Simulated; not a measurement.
NbMoW:

```
W Mo Nb
1.0
     0.00000    2.27316    6.80817
     1.60428    0.00000    6.80817
     1.60428    2.27316    0.00000
W Mo Nb
1 1 1
Direct
  0.66307 0.66307 0.33693
  0.00325 0.00325 0.99675
  0.33368 0.33368 0.66632
```

The cell comes from a database or a generator and needn't be the stable form of this composition.

A run of the program on this cell left the log below. Logs are shortened: lines on timing, memory, paths and dates and some standing lists are left out, and cuts for length are marked.

```text
Warning: RAYON_NUM_THREADS=2 ignored (pool sized by the plan → 2); use --threads N
basis.fft_grid_basis auto: the FFT boxes are laid along the combinations [[1, -1, 0], [0, 1, 0], [0, 0, 1]] of the cell's own vectors, 2.782, 6.995 and 2.782 Å long. The dense box has 20×48×20 points. Along the cell's own vectors, as sized, it would have 48×48×20, 2.40 times as many. basis.fft_grid_basis: typed keeps the cell's own vectors: state it where this run's energies or levels are differenced outside the engine with another run's, or held beside a run that keeps those vectors.
Engine: dft, x86_64-unknown-linux-gnu
Pseudopotentials: kind: paw
Pseudopotential: W, paw, valence charge 14, recommended cutoff 420 eV (normal), W.paw
Pseudopotential: Mo, paw, valence charge 14, recommended cutoff 420 eV (normal), Mo.paw
Pseudopotential: Nb, paw, valence charge 13, recommended cutoff 420 eV (normal), Nb.paw
Functional definition: PBEsol
  exchange = pbesol_x
  correlation = pbesol_c
Crystal: 3 atoms, lattice volume = 49.656 Å³
Basis set: ecut = 420 eV, 965 PW (Γ), FFT grids on a1−a2, a2, a3, exchange–correlation on 40×96×40 points (8 copies of the dense FFT grid, shifted against one another)
Bands: 25, of which v1, the nominal top of the filled ones, is band 21 counted from 1 (20 counted from 0)
Symmetry: 4 space group operations
Space group: Fmm2 (ITA 42), of the structure as read, at distance tolerance 3.7e-5 Å
k-points: 171 of 1000 (time reversal used)
Non-local potential: W, projectors of the file, l = 0: 3, l = 1: 2, l = 2: 2, l = 3: 1
Non-local potential: Mo, projectors of the file, l = 0: 3, l = 1: 2, l = 2: 2, l = 3: 1
Non-local potential: Nb, projectors of the file, l = 0: 3, l = 1: 2, l = 2: 2, l = 3: 1
PAW form: soft (Blöchl's): semilocal exchange-correlation on the pseudo side does not see the compensation charge
PAW frozen core: W, regenerated for the run's functional, and the local potential with it (the file was generated under x = pbe(κ = 0.804, μ = 0.2195149727645171), c = pbe(β = 0.06672455060314922))
PAW frozen core: Mo, regenerated for the run's functional, and the local potential with it (the file was generated under x = pbe(κ = 0.804, μ = 0.2195149727645171), c = pbe(β = 0.06672455060314922))
PAW frozen core: Nb, regenerated for the run's functional, and the local potential with it (the file was generated under x = pbe(κ = 0.804, μ = 0.2195149727645171), c = pbe(β = 0.06672455060314922))
PAW one-centre angular grid: W, 590 points (default); XC on 64 Gauss nodes
PAW one-centre angular grid: Mo, 590 points (default); XC on 64 Gauss nodes
[... 126 lines left out ...]
  E_nonlocal   = 270.241193
  E_hartree    = 668.562674
  E_xc         = -625.010290
  E_vxc        = -683.475672  (∫ρ·V_xc dr)
  E_paw        = -14598.287581  (= ΣΔE_a)
  E_vpaw       = -382.042187  (= ΣTr[D̂ρ^β])
  E_aug_tail   = -0.000018  (compensation charges beyond the density's cutoff)
  E_ewald      = -4668.526735
  E_core_change = 0.619800  (= ΣΔE_core)
  E_smearing   = -0.010636  (= −TS)
  E_closure    = 0.000000  (closes the sum)
  Σ components = -19649.654310   (vs F -19649.654310, Δ=0.00e0)
--- Forces (eV/Å), atoms counted from 1 ---
  atom   1  W      0.00000000     0.00000000    -0.00422172
  atom   2  Mo     0.00000000     0.00000000     0.00409339
  atom   3  Nb     0.00000000     0.00000000     0.00012832
  max |Σ_I F_I| component: 1.36e-9 eV/Å
--- Stress (GPa, compression-positive) ---
        9.991158       0.000000       0.000000
        0.000000       9.962228       0.000000
        0.000000       0.000000       9.993277
  P = ⅓ Tr σ = 9.9822 GPa (99.822 kbar)
--- Band table (eV; the first three rows and the last of 171) ---
  k-point 0: bands = ["-52.0273", "-39.1391", "-32.6335", "-16.4256", "-15.9132", "-15.6676", "-13.2849", "-12.7870", "-12.5683", "-8.7995", "-8.0654", "-7.7655", "13.5660", "16.2658", "17.1346", "18.6916", "19.3779", "20.7964", "20.8568", "21.0605", "21.0708", "21.4142", "23.4889", "23.6637", "24.0764"]
  k-point 1: bands = ["-52.0201", "-39.1258", "-32.6127", "-16.4121", "-15.9758", "-15.7156", "-13.2691", "-12.8493", "-12.6161", "-8.7840", "-8.1620", "-7.8344", "13.9374", "16.5964", "17.4591", "18.7375", "19.4294", "20.4019", "20.6559", "20.8497", "21.0067", "21.3297", "23.2988", "23.5016", "23.9617"]
  k-point 2: bands = ["-52.0013", "-39.0910", "-32.5579", "-16.3767", "-16.1985", "-15.7744", "-13.2325", "-13.0769", "-12.6689", "-8.7421", "-8.5074", "-7.9071", "14.9086", "17.2753", "17.9926", "18.7802", "19.3757", "19.8152", "20.0929", "20.4854", "20.6285", "22.3307", "23.0573", "23.3238", "23.8511"]
  k-point 170: bands = ["-52.0273", "-39.1391", "-32.6334", "-16.4335", "-15.9133", "-15.6676", "-13.2649", "-12.7865", "-12.5683", "-8.8172", "-8.0662", "-7.7655", "14.1106", "15.8596", "16.5972", "18.4770", "19.9554", "20.4585", "20.6535", "20.8344", "21.5817", "22.7031", "23.0112", "23.5809", "23.6332"]
--- Relaxed structure (7 steps of the walk, 6 accepted, 1 SCFs on fresh bases) ---
  F+E_penalty+E_count = -19649.65431012 eV   max|allowed force component| = 4.222e-3 eV/Å   (the final SCF, on the basis selected at the relaxed cell)
  cell:  # Å, volume = 46.5126 Å³
    - [0.0, 2.2235495509038885, 6.664759927233933]
    - [1.569312679983711, 0.0, 6.664759927233933]
    - [1.569312679983711, 2.2235495509038885, 0.0]
  atoms:
    - { symbol: W, position: [0.6641365773524286, 0.664136577352429, 0.3358634226475712] }
    - { symbol: Mo, position: [0.0020012338696685774, 0.0020012338696686885, 0.9979987661303313] }
    - { symbol: Nb, position: [0.3338611987779025, 0.3338611987779026, 0.6661388012220975] }
```

Problem. Write the input and the command behind it.

Solution. Relaxation of cell and atoms with PBEsol, no spin polarisation. The files as run (others can give the same):

input.yaml
```yaml
crystal:
  lattice:
    - [0.0, 2.27316204, 6.80817098]
    - [1.60428321, 0.0, 6.80817098]
    - [1.60428321, 2.27316204, 0.0]
  atoms:
    - { symbol: W, position: [0.66307042, 0.66307042, 0.33692958] }
    - { symbol: Mo, position: [0.00325105, 0.00325105, 0.99674895] }
    - { symbol: Nb, position: [0.33367754, 0.33367754, 0.66632246] }
hamiltonian:
  xc: pbesol
  pseudopotentials: { kind: paw }
kpoints:
  mp_grid: { grid: [10, 10, 10] }
scf:
  occupations: { method: fermi_dirac, width: 0.05 }
output:
  forces: true
  stress: true
  eigenvalues: true
relax:
  f_tol: 0.01
  max_steps: 40
  cell: { stress_tol: 0.05, p_target: 10.0 }
```

Potentials or basis: built-in PAW.
Run with:
```sh
$ dft run input.yaml --threads 2 --pin off --max-ram 5632MiB --backend cpu --events-out ev --progress --plain --runs-dir out
```

Caveat: the plane-wave basis is chosen anew once the cell has moved, so the energies of steps on either side of that aren't comparable; the PAW data sets come from PBE, with cores solved anew for the run's functional, which leaves a small shift of forces and pressure.

The PBEsol cell relaxation behind this (3 atoms in its input) needed 75 s of wall time on 2 threads of Intel Xeon Platinum 8259CL (Skylake/Cascade Lake), with a peak memory of 0.61 GiB. The host was shared, so the time is rough. The program was a development build.
